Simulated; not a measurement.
Wires are cut from relaxed bulk ScAl (Pm-3m, 19.29 Å³/atom, gap on the mesh 0.00 eV); atoms and period are relaxed, and energies count from that bulk.

Method: DFT PBE, scalar-relativistic, plane waves, PAW.

Cutoff 420 eV, Gaussian smearing of 0.05 eV, energies at zero smearing, symmetry of each start kept, no spin polarisation.

| start | atoms | k mesh | excess energy (eV per host atom) | line energy (eV/Å) | period (Å) | gap on the mesh (eV) | highest filled level or Fermi level under vacuum (eV) |
| --- | --- | --- | --- | --- | --- | --- | --- |
| [001] wire, 16 host atoms a period | 16 | 1×1×16 | 0.659 | 3.422 | 3.081 | 0 | 3.66 |
| [001] wire, 26 host atoms a period | 26 | 1×1×16 | 0.502 | 4.190 | 3.116 | 0 | - |

A dash: not computed, or not clear enough to read.

Each run keeps its start's symmetry and one magnetic start, so lower states can exist.

Cost: 2 runs of about 49 core-minutes in all, on AMD EPYC 9R45 (Zen 5) (shared hosts).